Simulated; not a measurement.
The cell comes from COD entry 1525441, which wasn't checked; take it as a given geometry. It is an old determination, and later ones may differ.

TiCo2: DFT, PBE, PAW with the program's default frozen-core files, scalar-relativistic.

```yaml
crystal:
  lattice:
    - [0.0, 3.352, 3.352]
    - [3.352, 0.0, 3.352]
    - [3.352, 3.352, 0.0]
  atoms:
    - { symbol: Ti, position: [0.5, 0.5, 0.5] }
    - { symbol: Ti, position: [0.75, 0.75, 0.75] }
    - { symbol: Co, position: [0.125, 0.125, 0.125], spin: 2.0 }
    - { symbol: Co, position: [0.625, 0.125, 0.125], spin: 2.0 }
    - { symbol: Co, position: [0.125, 0.125, 0.625], spin: 2.0 }
    - { symbol: Co, position: [0.125, 0.625, 0.125], spin: 2.0 }
magnetization:
  spin_polarized: true
kpoints:
  mp_grid: { grid: [7, 7, 7] }
  band_path:
    path:
      - [0.0, 0.0, 0.0]
      - [0.5, 0.0, 0.5]
      - [0.625, 0.25, 0.625]
      - [0.375, 0.375, 0.75]
      - [0.0, 0.0, 0.0]
      - [0.5, 0.5, 0.5]
      - [0.5, 0.25, 0.75]
      - [0.5, 0.0, 0.5]
    npoints: 8
scf:
  occupations: { method: fermi_dirac, width: 0.08 }
hamiltonian:
  xc: pbe
  pseudopotentials: { kind: paw }
output:
  forces: true
  stress: true
  eigenvalues: true
  efg: { contact_densities: true }
  populations: true
  bader: true
  dos: { projected: true, de: 0.2, e_range: [-14, 8] }
```

Output:

```
Engine: dft
Pseudopotentials: kind: paw
Pseudopotential: Ti, paw, valence charge 12, recommended cutoff 420 eV (normal)
Pseudopotential: Co, paw, valence charge 17, recommended cutoff 420 eV (normal)
Functional definition: PBE
  parameter kappa = 0.804
  parameter beta = 0.06672455060314922
  exchange = pbe_x(kappa = kappa, mu = beta*pi^2/3)
  correlation = pbe_c(beta = beta)
Crystal: 6 atoms, lattice volume = 75.326 Å³
Basis set: ecut = 420 eV, 1459 PW (Γ), exchange–correlation on 64×64×64 points (8 copies of the dense FFT grid, shifted against one another)
Bands: 60, of which v1, the nominal top of the filled ones, is band 46 counted from 1 (45 counted from 0)
Symmetry: 48 space group operations
Space group: Fd-3m (ITA 227), of the structure as read, at distance tolerance 4.2e-5 Å
Magnetic group: BNS 227.128 (UNI 1630), of the structure as read, at distance tolerance 4.2e-5 Å
k-points: 20 of 343
Non-local potential: Ti, projectors of the file, l = 0: 3, l = 1: 2, l = 2: 3, l = 3: 1
Non-local potential: Co, projectors of the file, l = 0: 3, l = 1: 2, l = 2: 3, l = 3: 1
PAW form: soft (Blöchl's): semilocal exchange-correlation on the pseudo side does not see the compensation charge
PAW one-centre angular grid: Ti, 590 points (default); XC on 64 Gauss nodes
PAW one-centre angular grid: Co, 590 points (default); XC on 64 Gauss nodes
Initial density: superposition of atomic densities (chi_scale 0.1, normalization cell)
Starting moments: Σ|m| = 8 μB on 4 of 6 sites
Initial wavefunctions: pseudopotential atomic-orbital guess
Functional: x = pbe(κ = 0.804, μ = 0.2195149727645171), c = pbe(β = 0.06672455060314922)
SCF iter   1: F=—  HF=-25506.176819 eV  |F-HF|=—  |Δ(HF+E_count)|=         —  Δρ=1.32e-1 (↑1.32e-1 ↓4.51e-2)  dr2=6.99e0  dr2_m=4.37e0  M=3.943 μB ∫|m|=4.966 μB  β_m=0.30  ethr=3.10e-3  ⟨swp⟩=4.1  Hψ=6806  notcnv=0  defer=4
Mixer restart at iter 1: flushing history
preconditioner: auto → Kerker (q_TF=auto, 2.821 Å⁻¹)  [metal: Δε(μ)=0.013 eV  Ē_g=5.092 eV  σ=0.080 eV  W_gap=0.04  n_scr=26 (ndim 8)  ℏωp=28.4 eV  f_vac=0.000  D(μ)=5.29/eV (n_scr^D=58)]
spin=Collinear: Kerker preconditioning applied to the charge; magnetization (m = ρ↑ − ρ↓) channel mixes plain (no charge-response kernel on spin).
SCF iter   2: F=—  HF=-25503.273962 eV  |F-HF|=—  |Δ(HF+E_count)|=    2.90e0  Δρ=6.48e-2 (↑6.48e-2 ↓6.48e-2)  dr2=3.26e0  dr2_m=2.50e0  M=3.673 μB ∫|m|=4.813 μB  β_m=0.48  ethr=3.10e-3  ⟨swp⟩=2.0  Hψ=4080  notcnv=0  defer=52
SCF iter   3: F=—  HF=-25504.856195 eV  |F-HF|=—  |Δ(HF+E_count)|=    1.58e0  Δρ=4.49e-2 (↑3.81e-2 ↓4.49e-2)  dr2=1.14e0  dr2_m=1.10e0  M=3.205 μB ∫|m|=4.564 μB  β_m=0.74  ethr=3.10e-3  ⟨swp⟩=2.6  Hψ=3727  notcnv=0  defer=52
SCF iter   4: F=—  HF=-25505.925954 eV  |F-HF|=—  |Δ(HF+E_count)|=    1.07e0  Δρ=3.52e-2 (↑8.56e-3 ↓3.52e-2)  dr2=1.34e0  dr2_m=2.27e-1  M=2.317 μB ∫|m|=3.896 μB  β_m=0.85  ethr=1.24e-3  ⟨swp⟩=2.3  Hψ=3433  notcnv=0  defer=52
SCF iter   5: F=—  HF=-25505.720745 eV  |F-HF|=—  |Δ(HF+E_count)|=   2.05e-1  Δρ=2.47e-2 (↑1.29e-2 ↓2.47e-2)  dr2=1.12e0  dr2_m=3.05e-2  M=1.916 μB ∫|m|=3.698 μB  β_m=0.79  ethr=1.24e-3  ⟨swp⟩=2.7  Hψ=3960  notcnv=0  defer=50
SCF iter   6: F=—  HF=-25505.863385 eV  |F-HF|=—  |Δ(HF+E_count)|=   1.43e-1  Δρ=2.52e-2 (↑1.33e-2 ↓2.52e-2)  dr2=1.02e0  dr2_m=2.78e-2  M=2.057 μB ∫|m|=3.799 μB  β_m=0.89  ethr=1.22e-3  ⟨swp⟩=2.2  Hψ=2977  notcnv=0  defer=43
SCF iter   7: F=—  HF=-25505.868525 eV  |F-HF|=—  |Δ(HF+E_count)|=   5.14e-3  Δρ=3.42e-3 (↑2.42e-3 ↓3.42e-3)  dr2=2.27e-2  dr2_m=2.38e-4  M=2.141 μB ∫|m|=3.855 μB  β_m=0.95  ethr=1.11e-3  ⟨swp⟩=2.0  Hψ=3074  notcnv=0  defer=43
SCF iter   8: F=—  HF=-25505.869847 eV  |F-HF|=—  |Δ(HF+E_count)|=   1.32e-3  Δρ=7.15e-4 (↑2.13e-4 ↓7.15e-4)  dr2=6.43e-4  dr2_m=5.38e-5  M=2.148 μB ∫|m|=3.876 μB  β_m=0.97  ethr=2.47e-5  ⟨swp⟩=1.1  Hψ=2750  notcnv=0  defer=43
SCF iter   9: F=—  HF=-25505.869926 eV  |F-HF|=—  |Δ(HF+E_count)|=   7.87e-5  Δρ=3.32e-4 (↑2.36e-4 ↓3.32e-4)  dr2=5.37e-6  dr2_m=5.53e-5  M=2.152 μB ∫|m|=3.897 μB  β_m=0.99  ethr=6.99e-7  ⟨swp⟩=2.0  Hψ=3216  notcnv=0  defer=43
SCF iter  10: F=—  HF=-25505.869945 eV  |F-HF|=—  |Δ(HF+E_count)|=         —  Δρ=2.85e-4 (↑2.85e-4 ↓2.32e-4)  dr2=1.86e-4  dr2_m=4.44e-6  M=2.159 μB ∫|m|=3.922 μB  β_m=0.99  ethr=5.84e-9  ⟨swp⟩=2.5  Hψ=4674  notcnv=0  defer=43
Mixer restart at iter 10: flushing history
SCF iter  11: F=—  HF=-25505.869958 eV  |F-HF|=—  |Δ(HF+E_count)|=   1.27e-5  Δρ=3.78e-4 (↑3.28e-4 ↓3.78e-4)  dr2=1.75e-4  dr2_m=1.09e-6  M=2.158 μB ∫|m|=3.925 μB  β_m=0.57  ethr=5.84e-9  ⟨swp⟩=3.0  Hψ=5190  notcnv=0  defer=43
SCF iter  12: F=—  HF=-25505.869936 eV  |F-HF|=—  |Δ(HF+E_count)|=   2.19e-5  Δρ=9.88e-5 (↑4.50e-5 ↓9.88e-5)  dr2=3.17e-6  dr2_m=2.61e-6  M=2.158 μB ∫|m|=3.927 μB  β_m=0.81  ethr=5.84e-9  ⟨swp⟩=2.7  Hψ=4555  notcnv=0  defer=43
SCF iter  13: F=—  HF=-25505.869939 eV  |F-HF|=—  |Δ(HF+E_count)|=   2.86e-6  Δρ=1.25e-4 (↑3.45e-5 ↓1.25e-4)  dr2=4.12e-6  dr2_m=4.21e-6  M=2.159 μB ∫|m|=3.931 μB  β_m=0.81  ethr=3.44e-9  ⟨swp⟩=2.0  Hψ=3669  notcnv=0  defer=43
SCF iter  14: F=—  HF=-25505.869939 eV  |F-HF|=—  |Δ(HF+E_count)|=   8.09e-7  Δρ=6.65e-5 (↑6.65e-5 ↓3.94e-5)  dr2=4.14e-7  dr2_m=1.83e-6  M=2.160 μB ∫|m|=3.935 μB  β_m=0.56  ethr=3.44e-9  ⟨swp⟩=2.0  Hψ=4301  notcnv=0  defer=43
SCF iter  15: F=—  HF=-25505.869939 eV  |F-HF|=—  |Δ(HF+E_count)|=   3.17e-8  Δρ=4.09e-5 (↑4.09e-5 ↓3.08e-5)  dr2=3.04e-6  dr2_m=2.10e-8  M=2.161 μB ∫|m|=3.938 μB  β_m=0.84  ethr=4.50e-10  ⟨swp⟩=2.2  Hψ=3991  notcnv=0  defer=43
SCF iter  16: F=—  HF=-25505.869939 eV  |F-HF|=—  |Δ(HF+E_count)|=   3.98e-9  Δρ=7.77e-6 (↑1.90e-6 ↓7.77e-6)  dr2=2.07e-8  dr2_m=1.39e-8  M=2.161 μB ∫|m|=3.938 μB  β_m=0.92  ethr=4.50e-10  ⟨swp⟩=2.0  Hψ=4376  notcnv=0  defer=43
SCF iter  17: F=-25505.869939 eV  HF=-25505.869939 eV  |F-HF|=1.78e-8  |Δ(HF+E_count)|=   9.43e-9  Δρ=2.70e-6 (↑2.70e-6 ↓1.98e-6)  dr2=1.94e-8  dr2_m=2.23e-10  M=2.161 μB ∫|m|=3.939 μB  ethr=2.25e-11  ⟨swp⟩=7.6  Hψ=7728  notcnv=0
SCF 1 converged in 17 iterations: F = -25505.869939 eV  dr2 = 1.94e-8
  greatest PAW one-centre occupation: 1.000 electrons in one spin orbital (limit 2), on the Co atom at site 5 (counted from 0), in its partial waves of l = 0
NSCF: frozen V_eff on 57 k-points
SCF converged after 17 iterations
Magnetization: 2.1612 μB (47.0806 up, 44.9194 down)
Absolute magnetization: 3.9388 μB (∫|ρ↑−ρ↓|, with the PAW one-centre terms)
Spin contamination: 0.3130 ħ² per cell (⟨S²⟩ above its minimum at these occupations)
Per-site moments (μB) at R_I (Å): [(-0.30713333604302734, 1.1464742744061027), (-0.3071333360430272, 1.1464742744061027), (0.758479035566108, 0.9777165463466391), (0.7584790355661081, 0.9777165463466391), (0.7584790355661075, 0.9777165463466391), (0.7584790355661076, 0.9777165463466391)]
Free energy (F): -25505.869939 eV
Harris-Foulkes:  -25505.869939 eV  (|F-HF|=1.78e-8)
Internal energy: -25505.690563 eV  (E = F + TS)
E sigma→0 (E₀):  -25505.780251 eV
Entropy (-TS):   -0.179376 eV (-29.896 meV/atom)
Fermi energy:    17.036168 eV
--- Per-component energies (eV) ---
  E_band       = -1324.341323
  E_kinetic    = 2367.358656
  E_local      = -14361.038177  (includes V_loc(G=0)·N_el)
  E_nonlocal   = 1819.771106
  E_hartree    = 6104.043813
  E_xc         = -834.817167
  E_vxc        = -1069.809877  (∫ρ·V_xc dr)
  E_paw        = -8150.121257  (= ΣΔE_a)
  E_vpaw       = -2288.697243  (= ΣTr[D̂ρ^β])
  E_aug_tail   = 0.000544  (compensation charges beyond the density's cutoff)
  E_ewald      = -12450.888079
  E_smearing   = -0.179376  (= −TS)
  E_closure    = 0.000000  (closes the sum)
  Σ components = -25505.869939   (vs F -25505.869939, Δ=0.00e0)
--- Forces (eV/Å), atoms counted from 1 ---
  atom   1  Ti     0.00000000     0.00000000    -0.00000000
  atom   2  Ti     0.00000000     0.00000000     0.00000000
  atom   3  Co     0.00000000    -0.00000000    -0.00000000
  atom   4  Co     0.00000000    -0.00000000     0.00000000
  atom   5  Co     0.00000000     0.00000000     0.00000000
  atom   6  Co     0.00000000    -0.00000000    -0.00000000
  max |Σ_I F_I| component: 9.25e-18 eV/Å
--- Stress (GPa, compression-positive) ---
       -3.553665       0.000000       0.000000
        0.000000      -3.553665       0.000000
        0.000000       0.000000      -3.553665
  P = ⅓ Tr σ = -3.5537 GPa (-35.537 kbar)
--- PAW observables at the nuclei: V_zz in 10²¹ V/m², potentials from the cell's mean, atoms counted from 1 ---
  atom   1  Ti V_zz =    +0.000000   η = 0.0000   by run symmetry: forbidden
            electrostatic potential = -2534.472058 V   contact ρ = 56789.241633 e/Å³   contact ρ_s (e/Å³): all electrons +0.103067, valence -0.415079
  atom   2  Ti V_zz =    +0.000000   η = 0.0000   by run symmetry: forbidden
            electrostatic potential = -2534.472058 V   contact ρ = 56789.241633 e/Å³   contact ρ_s (e/Å³): all electrons +0.103067, valence -0.415079
  atom   3  Co V_zz =    -2.724632   η = 0.0000   by run symmetry: allowed
            electrostatic potential = -3391.292534 V   contact ρ = 114701.799203 e/Å³   contact ρ_s (e/Å³): all electrons -0.781332, valence +1.141043
  atom   4  Co V_zz =    -2.724632   η = 0.0000   by run symmetry: allowed
            electrostatic potential = -3391.292534 V   contact ρ = 114701.799203 e/Å³   contact ρ_s (e/Å³): all electrons -0.781332, valence +1.141043
  atom   5  Co V_zz =    -2.724632   η = 0.0000   by run symmetry: allowed
            electrostatic potential = -3391.292534 V   contact ρ = 114701.799203 e/Å³   contact ρ_s (e/Å³): all electrons -0.781332, valence +1.141043
  atom   6  Co V_zz =    -2.724632   η = 0.0000   by run symmetry: allowed
            electrostatic potential = -3391.292534 V   contact ρ = 114701.799203 e/Å³   contact ρ_s (e/Å³): all electrons -0.781332, valence +1.141043
--- Band table (eV; the first three rows and the last of 40) ---
  k-point 0 ↑: bands = ["-78.4772", "-78.4099", "-78.4099", "-78.4099", "-42.0743", "-41.8095", "-41.8095", "-41.8095", "-41.7128", "-41.7128", "-41.5739", "-41.5739", "-41.5739", "-41.5606", "-41.5606", "-41.5606", "-39.9602", "-39.8783", "-16.2579", "-16.2579", "-16.2579", "-16.0751", "-16.0751", "-16.0751", "8.9312", "12.1106", "12.8955", "12.8955", "12.8955", "13.6710", "13.6710", "13.6710", "13.9719", "13.9719", "15.8636", "15.8636", "15.8763", "15.8763", "15.8763", "15.9491", "15.9491", "15.9894", "15.9894", "15.9894", "16.3957", "16.3957", "16.3957", "17.3651", "17.3651", "17.3651", "17.9574", "17.9574", "17.9574", "18.2511", "19.5945", "19.5945", "22.5511", "22.5511", "22.5511", "24.8872"]
  k-point 1 ↑: bands = ["-78.4747", "-78.4124", "-78.4099", "-78.4099", "-42.0604", "-41.8077", "-41.8035", "-41.8035", "-41.7095", "-41.7095", "-41.5907", "-41.5782", "-41.5782", "-41.5657", "-41.5657", "-41.5606", "-39.9566", "-39.8814", "-16.2616", "-16.2616", "-16.2567", "-16.0775", "-16.0713", "-16.0713", "9.1580", "12.1995", "12.9229", "12.9473", "12.9473", "13.5650", "13.7331", "13.7331", "14.0176", "14.0176", "15.5272", "15.5272", "15.5844", "15.6368", "15.6368", "15.9508", "15.9508", "15.9804", "16.2106", "16.2106", "16.2734", "16.5800", "16.5800", "17.1625", "17.3650", "17.4678", "17.4678", "17.9154", "17.9154", "19.0107", "19.5484", "19.5484", "21.5357", "22.3920", "22.3920", "24.7983"]
  k-point 2 ↑: bands = ["-78.4683", "-78.4188", "-78.4099", "-78.4099", "-42.0259", "-41.8006", "-41.7900", "-41.7900", "-41.6974", "-41.6974", "-41.6346", "-41.6009", "-41.6009", "-41.5689", "-41.5689", "-41.5606", "-39.9476", "-39.8892", "-16.2695", "-16.2695", "-16.2556", "-16.0810", "-16.0633", "-16.0633", "9.8004", "12.3394", "13.0297", "13.0773", "13.0773", "13.2801", "13.9000", "13.9000", "14.1648", "14.1648", "14.9543", "15.1218", "15.1218", "15.2109", "15.2109", "15.4445", "15.9602", "15.9698", "15.9698", "16.1896", "16.1896", "17.0333", "17.0828", "17.0828", "17.3649", "17.4370", "17.4370", "17.9682", "17.9682", "19.4968", "19.4968", "19.5377", "20.2912", "21.8324", "21.8324", "24.2966"]
  k-point 19 ↓: bands = ["-77.5409", "-77.5313", "-77.5017", "-77.5017", "-41.0102", "-40.9587", "-40.8604", "-40.8534", "-40.8250", "-40.8075", "-40.7732", "-40.7695", "-40.7292", "-40.7230", "-40.7163", "-40.6898", "-40.1924", "-40.1835", "-16.5792", "-16.5706", "-16.4638", "-16.4252", "-16.3168", "-16.3102", "11.8406", "12.3461", "12.9004", "13.3205", "14.0096", "14.1646", "14.3900", "14.4739", "14.5961", "14.6698", "14.8181", "15.0432", "15.1594", "15.3117", "15.4823", "15.5437", "15.7756", "15.9904", "16.3983", "16.3986", "17.1178", "17.2755", "17.4891", "17.5323", "17.8190", "17.8405", "18.1704", "18.3719", "18.7380", "19.0066", "19.0758", "19.2846", "19.4317", "19.6167", "22.1592", "23.8050"]
--- Löwdin populations: 6 sites ---
  site symbol       q [e]    m [muB]
     0     Ti     11.7733    -0.3815
     1     Ti     11.7733    -0.3815
     2     Co     16.8332     0.7584
     3     Co     16.8332     0.7584
     4     Co     16.8332     0.7584
     5     Co     16.8332     0.7584
  spilling = 0.012178 (of n_electrons = 92.000000)
--- Bader charges: 6 sites ---
  site symbol  charge [e]  shift [e]    m [muB]
     0     Ti      1.2654     0.0035    -0.3406
     1     Ti      1.2654     0.0035    -0.3406
     2     Co     -0.6327     0.0018     0.7106
     3     Co     -0.6327     0.0018     0.7106
     4     Co     -0.6327     0.0018     0.7106
     5     Co     -0.6327     0.0018     0.7106
  estimated error of the sums over rays = 3.8e-4 e
```

populations.tsv:

```
# site	symbol	l	j	q_up	q_dn
# orbitals = lowdin
# n_electrons = 92.000000
# spilling = 0.012178
0	Ti	0_3S	-	0.970627	0.970611
0	Ti	0_4S	-	0.454043	0.455584
0	Ti	1_3P	-	2.996275	2.996901
0	Ti	2_3D	-	1.274956	1.654340
1	Ti	0_3S	-	0.970627	0.970611
1	Ti	0_4S	-	0.454043	0.455584
1	Ti	1_3P	-	2.996275	2.996901
1	Ti	2_3D	-	1.274956	1.654340
2	Co	0_3S	-	0.991783	0.992011
2	Co	0_4S	-	0.473904	0.479164
2	Co	1_3P	-	2.998377	2.998345
2	Co	2_3D	-	4.331735	3.567914
3	Co	0_3S	-	0.991783	0.992011
3	Co	0_4S	-	0.473904	0.479164
3	Co	1_3P	-	2.998377	2.998345
3	Co	2_3D	-	4.331735	3.567914
4	Co	0_3S	-	0.991783	0.992011
4	Co	0_4S	-	0.473904	0.479164
4	Co	1_3P	-	2.998377	2.998345
4	Co	2_3D	-	4.331735	3.567914
5	Co	0_3S	-	0.991783	0.992011
5	Co	0_4S	-	0.473904	0.479164
5	Co	1_3P	-	2.998377	2.998345
5	Co	2_3D	-	4.331735	3.567914
```

bader_charges.tsv:

```
# site	symbol	x_ang	y_ang	z_ang	partial_charge_e	electrons	volume_ang3	relative_density_drop	shared_charge_e	partial_wave_shift_e	spin_moment_mub
# quadrature_error_electrons = 3.8e-4
0	Ti	3.3520	3.3520	3.3520	1.26535	20.73465	10.71	-	1.26535	0.00351	-0.34058
1	Ti	5.0280	5.0280	5.0280	1.26535	20.73465	10.71	-	1.26535	0.00351	-0.34058
2	Co	0.8380	0.8380	0.8380	-0.63269	27.63269	13.47	-	-0.63269	0.00175	0.71059
3	Co	0.8380	2.5140	2.5140	-0.63267	27.63267	13.47	-	-0.63267	0.00175	0.71060
4	Co	2.5140	2.5140	0.8380	-0.63267	27.63267	13.47	-	-0.63267	0.00175	0.71060
5	Co	2.5140	0.8380	2.5140	-0.63268	27.63268	13.47	-	-0.63268	0.00175	0.71059
```

Other magnetic orders may lie lower; this is the state that the run reached.

The run behind this (6 atoms in its input) took 33 s (wall time) on 2 threads (processor not recorded). The program was a development build.
